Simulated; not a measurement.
¹⁷O NMR of the central transition in ZnH₄Br₂O₂

Cell: a computed structure from the Materials Project (it need not be an observed phase), atoms as given.

Space group Immm (No. 71); a = 8.1719, b = 10.1984, c = 10.7112 Å.

| site | Wyckoff | site symmetry | x | y | z |
| --- | --- | --- | --- | --- | --- |
| Zn1 | 4j | mm2 | 0.5000 | 0.0000 | 0.3444 |
| Zn3 | 2a | mmm | 0.0000 | 0.0000 | 0.0000 |
| H4 | 16o | 1 | 0.2496 | 0.1630 | 0.9274 |
| H12 | 8l | m.. | 0.0000 | 0.0797 | 0.7501 |
| Br16 | 4f | 2mm | 0.2255 | 0.5000 | 0.0000 |
| Br18 | 8l | m.. | 0.5000 | 0.8109 | 0.2066 |
| O22 | 8n | ..m | 0.1771 | 0.1529 | 0.0000 |
| O26 | 4i | mm2 | 0.0000 | 0.0000 | 0.8017 |

One atom of each set is listed; the run and its k-mesh use a cell of 27 atoms with edges of 8.45, 8.45, 8.45 Å.

Computed with an electronic-structure code: DFT, r2SCAN, plane waves and PAW, scalar-relativistic, 500 eV cutoff, Γ-centred 3×3×3 k-points, Fermi–Dirac smearing 0.02 eV.

¹⁷O has I = 5/2 and Q = -25.58 mb (Pyykkö 2018); at 14.1 T its Larmor frequency is ν₀ = 81.4 MHz. Only the quadrupole interaction is simulated: positions count from each site's isotropic chemical shift, and J coupling is left out, as are shift anisotropy and dipolar coupling, which fast spinning averages.

Question: What does the ¹⁷O spectrum (fast magic-angle spinning) show for each site?

Answer: 

| site | first shell | C_Q (MHz) | η | P_Q (MHz) | δ_QIS (ppm) | breadth (kHz) |
| --- | --- | --- | --- | --- | --- | --- |
| O22 | 2 H at 0.98 Å, 1 Zn at 2.13 Å | 9.82 | 0.63 | 10.4 | -98.8 | 18.6 |
| O26 | 2 H at 0.98 Å, 1 Zn at 2.12 Å | 10.2 | 0.63 | 10.8 | -106 | 20.0 |

δ_QIS = −(ν_Q²/30ν₀²)[I(I+1) − 3/4](1 + η²/3) × 10⁶ ppm with ν_Q = 3|C_Q|/[2I(2I−1)]; it falls as 1/B₀² in ppm, and the breadth as 1/B₀ in kHz.

The broadest static pattern spans 62 kHz. The table holds for spinning faster than that; slower spinning leaves sidebands.

At O26 V_zz stands upright on the plane through its three neighbours (within 1°).

The largest force is 0.6 eV/Å, so the atoms aren't at the calculated equilibrium and relaxing them would move these values.

Timing: the run behind this (27 atoms in its input) took 84 s of wall time on one thread of Arm Neoverse V1. The command was `dft run input.yaml --threads 1 --pin off --max-ram 2560MiB --backend cpu --events-out ev --progress --plain --runs-dir out`. The host was shared, and the program was a development build.
